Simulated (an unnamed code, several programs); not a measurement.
ZnAg₂SnS₄ (I-42m) from a database of computed structures, relaxed with r2SCAN in the unnamed code (plane waves, PAW): the symmetry is I-42m (No. 121, tetragonal); a = 5.484 Å, c = 12.188 Å in the conventional setting, 22.91 Å³ an atom. Around Zn lie 4 S at 2.35 Å; around Ag lie 4 S at 2.55 Å; around Sn lie 4 S at 2.43 Å; around S lie 1 Zn at 2.35 Å and 1 Sn at 2.43 Å and 2 Ag at 2.55 Å. The cell was then scaled with its shape and fractional coordinates held, which makes it stiffer than a relaxed compression. Calculated for a static, non-magnetic cell.

```
V (Å³/atom)  E (meV/atom)
     21.538         19.53
     22.912          0.00
     23.600          4.02
     24.287         15.32
```

**Question.** Pass a cubic E = c₀ + c₁u + c₂u² + c₃u³, with u = V − 23.084 Å³, through these points.

**Answer.** c₀ = 0.24, c₁ = +2.952, c₂ = 8.846, c₃ = -0.7326 (meV and Å³).

**Question.** Where is the minimum, and what bulk modulus follows?

**Answer.** dE/du = 0 at u = -0.164, so V₀ = 22.92 Å³. B = V₀ d²E/dV² = 22.92 × (2c₂ + 6c₃u) = 22.92 × 18.411 = 422 meV/Å³, and 1 meV/Å³ is 0.16022 GPa: 68 GPa. A third-order Birch-Murnaghan fit to all five points gives 22.92 Å³ and 67 GPa.

**Question.** Predict the energy and the pressure at the withheld volume, 22.225 Å³.

**Answer.** With u = -0.859: E ≈ 4.70 meV and P = −dE/dV ≈ +2.22 GPa. The run gives 4.63 meV and, from its stress, +2.21 GPa.

Timing: 5 of the runs behind this (r2SCAN single point; inputs of 8 atoms) took 29 to 31 s of wall time each (median 30 s), on 2 threads of Arm Neoverse V2. Launch command: `dft run input.yaml --threads 2 --pin off --max-ram 3686MiB --backend cpu --events-out ev --progress --plain --runs-dir out`. The hosts were shared with other jobs. The unnamed code was a development build.
